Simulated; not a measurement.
## Pt3Pb: computed properties

Computed with DFT r2SCAN, scalar-relativistic, plane waves, PAW.

Cutoff 500 eV; k points 10×10×10 on the computed 4-atom cell (Γ-centred); Gaussian smearing, width 0.10 eV; no spin polarisation.

The structure is relaxed at this level of theory with its symmetry kept. Whether it is the stable form of this composition wasn't checked.

```
Pt Pb
1.0
     4.09334    0.00000    0.00000
     0.00000    4.09334    0.00000
     0.00000    0.00000    4.09334
Pt Pb
3 1
Direct
  0.00000 0.50000 0.50000
  0.50000 0.00000 0.50000
  0.50000 0.50000 0.00000
  0.00000 0.00000 0.00000
```

* Space group: Pm-3m (No. 221)
* Volume per atom: 17.15 Å³
* Formation energy from the elements' standard states (uncorrected): -0.116 eV/atom
* Generalised Kohn–Sham band gap: none (metal)
* Density of states at the Fermi level: 1.39 states/eV per cell
* Löwdin character within 0.5 eV of the Fermi level: Pt 5d 89 %, Pb 6p 8 %
* Bulk modulus: 192 GPa
* Its pressure derivative: 5.7
* Bader charges (e): Pt (3 in the cell) -0.32, Pb (1 in the cell) 0.97

Spin-orbit coupling is left out, which matters for the bands of heavy elements.

Cost: 6 runs of about 4.6 core-minutes in all, on Arm Neoverse V1 (shared hosts).